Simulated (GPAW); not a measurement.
# ZrO2 (C2/m) in GPAW: single point with PBE

Aim: the single point of ZrO2 with PBE.

All numbers are computed with GPAW 26.7.0; they aren't measurements. Logs are shortened: lines on timing, memory, paths and dates and some standing lists are left out, and cuts for length are marked. The log counts tension as positive stress, the text compression.

## Step 1: Starting point

It takes space group C2/m (No. 12, monoclinic). The conventional cell has a = 13.270 Å, b = 3.986 Å, c = 7.057 Å, α = 90.00°, β = 107.11°, γ = 90.00°. Around Zr (site symmetry m) lie 5 O at 1.99 to 2.25 Å. Zr (site symmetry m) is surrounded by 5 O at 1.93 to 2.16 Å. O (site symmetry m) has 3 Zr at 2.03 to 2.25 Å as nearest neighbours. O (site symmetry m) is surrounded by 3 Zr at 2.07 to 2.16 Å. O (site symmetry m) is surrounded by 2 Zr at 1.93 to 1.99 Å. Around O (site symmetry m) lie 3 Zr at 2.10 to 2.29 Å.

The cell comes from a database or a generator and needn't be the stable form of this composition.

## Step 2: Single point, PBE

The input, run.py:

```python
from ase import Atoms
from ase.dft.bandgap import bandgap
from ase.io import write
from ase.units import GPa
from gpaw import GPAW, PW

atoms = Atoms(['Zr', 'Zr', 'Zr', 'Zr', 'O', 'O', 'O', 'O', 'O', 'O', 'O', 'O'],
              cell=[[6.6350096902, -1.9927788869, 0.0],
                    [6.6350096902, 1.9927788869, 0.0],
                    [-2.0763673399, 0.0, 6.7443524632]],
              scaled_positions=[[0.89897747, 0.89897747, 0.78825002],
                                [0.80723488, 0.80723488, 0.21204798],
                                [0.19276512, 0.19276512, 0.78795202],
                                [0.10102253, 0.10102253, 0.21174998],
                                [0.94100373, 0.94100373, 0.12188958],
                                [0.35592178, 0.35592178, 0.79074856],
                                [0.8701711, 0.8701711, 0.49545385],
                                [0.73976128, 0.73976128, 0.85403221],
                                [0.26023872, 0.26023872, 0.14596779],
                                [0.1298289, 0.1298289, 0.50454615],
                                [0.64407822, 0.64407822, 0.20925144],
                                [0.05899627, 0.05899627, 0.87811042]],
              pbc=True)

calc = GPAW(mode=PW(600),
            xc='PBE',
            kpts={'size': (3, 3, 2), 'gamma': True},
            occupations={'name': 'fermi-dirac', 'width': 0.05},
            nbands=82,
            maxiter=120,
            txt='gpaw.txt')
atoms.calc = calc
energy = atoms.get_potential_energy()
forces = atoms.get_forces()
stress = atoms.get_stress()
calc.write('gs.gpw')
write('result.traj', atoms)
print(f'Energy: {energy:.6f} eV')
print('Forces (eV/A):')
print(forces.round(4))
print('Stress (GPa):', (stress / GPa).round(3))
print('Fermi level:', round(calc.get_fermi_level(), 4), 'eV')
print(f'Gap: {bandgap(calc)[0]:.4f} eV, direct: {bandgap(calc, direct=True)[0]:.4f} eV')
```

Potentials or basis: GPAW PAW data sets (gpaw-data 1.2.1), pw.

Command:

```sh
> OMP_NUM_THREADS=1 python run.py
```

gpaw.txt:

```text
__  _  _
 | _ |_)|_||  |
 |__||  | ||/\| - 26.7.0

Input parameters:
  mode=PW(ecut=600.0),
  kpts=MonkhorstPack(size=(3, 3, 2), gamma=True),
  maxiter=120,
  nbands=82,
  occupations=Occupations(name='fermi-dirac', width=0.05),
  xc=XC(name='PBE')

Diagonalizing LCAO Hamiltonian
Converting LCAO to pw mode

       O
            Zr   O           O    Zr

           O
                                   O

            Zr   O           O    Zr
                                       O

Atoms  # Å, Bohr magnetons
|    | symbol |         x |         y |        z |    initial magnetic moments |
|----|--------|-----------|-----------|----------|-----------------------------|
|  0 |     Zr | 10.292752 |  0.000000 | 5.316236 | ( 0.0000,  0.0000,  0.0000) |
|  1 |     Zr | 10.271733 |  0.000000 | 1.430126 | ( 0.0000,  0.0000,  0.0000) |
|  2 |     Zr |  0.921919 |  0.000000 | 5.314226 | ( 0.0000,  0.0000,  0.0000) |
|  3 |     Zr |  0.900900 | -0.000000 | 1.428116 | ( 0.0000,  0.0000,  0.0000) |
|  4 |      O | 12.234050 | -0.000000 | 0.822066 | ( 0.0000,  0.0000,  0.0000) |
|  5 |      O |  3.081204 |  0.000000 | 5.333087 | ( 0.0000,  0.0000,  0.0000) |
|  6 |      O | 10.518443 |  0.000000 | 3.341515 | ( 0.0000,  0.0000,  0.0000) |
|  7 |      O |  8.043362 | -0.000000 | 5.759894 | ( 0.0000,  0.0000,  0.0000) |
|  8 |      O |  3.150290 | -0.000000 | 0.984458 | ( 0.0000,  0.0000,  0.0000) |
|  9 |      O |  0.675209 | -0.000000 | 3.402837 | ( 0.0000,  0.0000,  0.0000) |
| 10 |      O |  8.112448 | -0.000000 | 1.411265 | ( 0.0000,  0.0000,  0.0000) |
| 11 |      O | -1.040398 |  0.000000 | 5.922286 | ( 0.0000,  0.0000,  0.0000) |

Unit cell  # Å
| periodic |         x |         y |        z |  lengths |     angles |
|----------|-----------|-----------|----------|----------|------------|
|      yes |  6.635010 | -1.992779 | 0.000000 | 6.927808 | 106.367848 |
|      yes |  6.635010 |  1.992779 | 0.000000 | 6.927808 | 106.367848 |
|      yes | -2.076367 |  0.000000 | 6.744352 | 7.056741 |  33.434547 |

Number of symmetries: 4
Symmetry operations  # r_c * U_cc + t_c -> r_c
|   | kind |            matrix            |
|---|------|------------------------------|
| 0 |  E   |  1, 0, 0,  0, 1, 0,  0, 0, 1 |
| 1 |  σ   |  0, 1, 0,  1, 0, 0,  0, 0, 1 |
| 2 |  C2  |  0,-1, 0, -1, 0, 0,  0, 0,-1 |
| 3 |  i   | -1, 0, 0,  0,-1, 0,  0, 0,-1 |

BZ-sampling:
  Number of BZ points: 18
  Number of IBZ points: 8

  Monkhorst-Pack size: [3, 3, 2]
  Monkhorst-Pack shift: [0.0, 0.0, 0.25]

K-points  # in reciprocal-cell coordinates
|   |                                coordinates |     weight |
|---|--------------------------------------------|------------|
| 0 | (  0.00000000,   0.00000000,   0.00000000) | 0.05555556 |
| 1 | (  0.00000000,   0.00000000,   0.50000000) | 0.05555556 |
| 2 | (  0.33333333,  -0.33333333,   0.00000000) | 0.11111111 |
| 3 | (  0.33333333,  -0.33333333,   0.50000000) | 0.11111111 |
| 4 | (  0.33333333,   0.00000000,   0.00000000) | 0.22222222 |
| 5 | (  0.33333333,   0.00000000,   0.50000000) | 0.22222222 |
| 6 | (  0.33333333,   0.33333333,   0.00000000) | 0.11111111 |
| 7 | (  0.33333333,   0.33333333,   0.50000000) | 0.11111111 |

Plane wave coefficients: 5969
Cutoff: 600.0 eV

Spin-components: 1 (collinear spins)
Bands:           82
Projectors:      64
Spin-degeneracy: 2
Datatype:        complex128

Parallelization:
  kpt:    1
  domain: 1
  band:   1

Density:
  Valence electrons: 96.0
  Components: 1
  Grid points: [40 40 40]
  Charge: 0.0  # |e|

Potential:
  Grid points: [40 40 40]

species:
  Zr:
    name:    Zirconium
    Z:       40.0
    valence: 12
    core:    28
    charge:  0.0  # [|e|]
    compensation charges:
      type: gauss
      rc: 0.40  # [Å]
      lmax: 2
    cutoffs:
      filter: 2.39  # [Å]
      core: 1.59  # [Å]
    projectors
    | kind |    occ | energy [eV] | rcut [Å] |
    |------|--------|-------------|----------|
    |   4s |  2.000 |     -54.478 |    1.323 |
    |   5s |  2.000 |      -4.438 |    1.323 |
    |   4p |  6.000 |     -32.467 |    1.334 |
    |   5p |  0.000 |      -1.470 |    1.334 |
    |   4d |  2.000 |      -3.600 |    1.244 |
    |    d |        |      23.611 |    1.244 |

    Using partial waves for Zr as LCAO basis

  O:
    name:    Oxygen
    Z:       8.0
    valence: 6
    core:    2
    charge:  0.0  # [|e|]
    compensation charges:
      type: gauss
      rc: 0.21  # [Å]
      lmax: 2
    cutoffs:
      filter: 1.17  # [Å]
      core: 0.83  # [Å]
    projectors
    | kind |    occ | energy [eV] | rcut [Å] |
    |------|--------|-------------|----------|
    |   2s |  2.000 |     -23.961 |    0.688 |
    |   2p |  4.000 |      -9.029 |    0.598 |
    |    s |        |       3.251 |    0.688 |
    |    p |        |      18.182 |    0.598 |
    |    d |        |       0.000 |    0.619 |

    Using partial waves for O as LCAO basis

Reference energy: -407901.103350  # eV

eigensolver:
  PPCG
  Converge bands: occupied
  niter=2

density mixing:
  MSR1-Mixer
  Pratt-step length: 0.05
  Maximum mixing coefficient: 0.75
  Old densities: 10
  SVD Regularization: 0.005
  Good broyden scale: 1.0
  Trust region scale: 1.0
  Backstep threshold: 4.0
  History deletion threshold: 6.0
  Fourier metric: weight=20.0, sigma=0.015

occupation numbers:
  Fermi-Dirac:
    width: 0.0500  # eV

poisson solver:
  ecut: 4800.0  # eV

xc functional:
  name: PBE with 2 nearest neighbor stencil

convergence criteria:
- Maximum [total energy] change in last 3 cyles: 0.0005 eV / valence electron
- Maximum integral of absolute [dens]ity change: 0.0001 electrons / valence electron
- Maximum integral of absolute [eigenst]ate change: 4e-08 eV^2 / valence electron
maximum number of iterations: 120

SCF iterations
|iter     | |      energy | eigst |  dens |
|---------|-|-------------|-------|-------|
|iter:   1| | -127.734695 | +0.51 |       |
|iter:   2| | -123.029764 | -0.74 | -0.78 |
|iter:   3| | -111.728011 | +0.06 | -0.84 |
|iter:   4| | -111.689102 | -1.40 | -1.42 |
|iter:   5| | -111.738667 | -1.98 | -1.65 |
|iter:   6| | -111.699212 | -2.39 | -1.96 |
|iter:   7| | -111.699226c| -3.76 | -2.73 |
|iter:   8| | -111.699368c| -4.47 | -3.05 |
|iter:   9| | -111.699371c| -5.10 | -3.40 |
|iter:  10| | -111.699374c| -6.28 | -4.02c|
|iter:  11| | -111.699374c| -7.13 | -4.34c|
|iter:  12| | -111.699374c| -7.56c| -4.79c|

Converged in 12 steps
Energy contributions relative to reference atoms: (reference = -407901.103350)

Energy contributions:
  Kinetic:         100.092893
  Coulomb:        -119.594728
  Zero:              1.885195
  External:          0.000000
  Xc:              -94.082734
  Entropy:          -0.000000
  Spinorbit:         0.000000
  ----------------------------
  Free energy:    -111.699374
  Extrapolated:   -111.699374

dipole moment: (0.000015, -0.000000, 0.000009)  # |e|*Ang

Fermi level: 4.635
Eigenvalues  # (at kpt = [0.000, 0.000, 0.000])
| band index |      eig [eV] | occ [0-2] |
|------------|---------------|-----------|
|          0 |       -43.507 |     2.000 |
|        ... |               |           |
|         40 |         2.453 |     2.000 |
|         41 |         2.586 |     2.000 |
|         42 |         2.628 |     2.000 |
|         43 |         2.784 |     2.000 |
|         44 |         3.082 |     2.000 |
|         45 |         3.086 |     2.000 |
|         46 |         3.133 |     2.000 |
|         47 |         3.296 |     2.000 |
|         48 |         7.934 |     0.000 |
|         49 |         8.211 |     0.000 |
|         50 |         8.308 |     0.000 |
|         51 |         8.673 |     0.000 |
|         52 |         8.755 |     0.000 |
|         53 |         9.090 |     0.000 |
|         54 |         9.259 |     0.000 |
|         55 |         9.785 |     0.000 |
|        ... |               |           |
|         81 |        19.954 |     0.000 |

Gap: 4.438 eV
Transition (v -> c):
  (s=0, k=3, n=47, [0.33, -0.33, 0.50]) -> (s=0, k=1, n=48, [0.00, 0.00, 0.50])
Direct/indirect transitions are different
Direct gap: 4.639 eV
Transition at: (s=0, k=0, n=47, [0.00, 0.00, 0.00])

Forces  # eV/Ang
|        x |        y |        z |
|----------|----------|----------|
| -0.00278 |  0.00000 |  0.02363 |  # Zr   0
|  0.00771 |  0.00000 |  0.10389 |  # Zr   1
| -0.00771 |  0.00000 | -0.10389 |  # Zr   2
|  0.00278 |  0.00000 | -0.02363 |  # Zr   3
|  0.06460 |  0.00000 |  0.09203 |  # O    4
|  0.13401 |  0.00000 | -0.06685 |  # O    5
|  0.01379 |  0.00000 | -0.04911 |  # O    6
| -0.07667 | -0.00000 | -0.06652 |  # O    7
|  0.07667 |  0.00000 |  0.06652 |  # O    8
| -0.01379 |  0.00000 |  0.04911 |  # O    9
| -0.13401 | -0.00000 |  0.06685 |  # O   10
| -0.06460 |  0.00000 | -0.09203 |  # O   11

Stress tensor  # eV/Ang^3
|        x |        y |        z |
|----------|----------|----------|
| 0.020139 | 0.000000 | 0.000881 |
| 0.000000 | 0.018411 | 0.000000 |
| 0.000881 | 0.000000 | 0.019974 |

# Writing to gs.gpw (mode='')
```

Run time: 2.4 min. Hardware: 1 thread of Arm Neoverse V1, shared host; peak memory 0.36 GiB.

What came out:

```
Free energy            : -111.6994 eV
Pressure               : -3.1 GPa
Largest force          : 0.150 eV/Å
Band gap on the k mesh : 4.44 eV, indirect (least direct gap 4.64 eV)
```

Forces in eV/Å, atoms in the order of the input:
```
Zr  -0.003  0.000  0.024
Zr   0.008  0.000  0.104
Zr  -0.008  0.000 -0.104
Zr   0.003  0.000 -0.024
O    0.065  0.000  0.092
O    0.134  0.000 -0.067
O    0.014  0.000 -0.049
O   -0.077  0.000 -0.067
O    0.077  0.000  0.067
O   -0.014  0.000  0.049
O   -0.134  0.000  0.067
O   -0.065  0.000 -0.092
```

Caveat: the k mesh is coarse (spacing up to 0.55 Å⁻¹), so the values aren't converged; the cutoff is short for stress and forces, so pressures can be off by a GPa or more; an odd mesh through Γ misses points on the zone boundary, where band edges often lie; the program warned that so skewed a cell can give wrong results. Expect the measured gap to be larger: semilocal functionals such as PBE lack the derivative discontinuity.
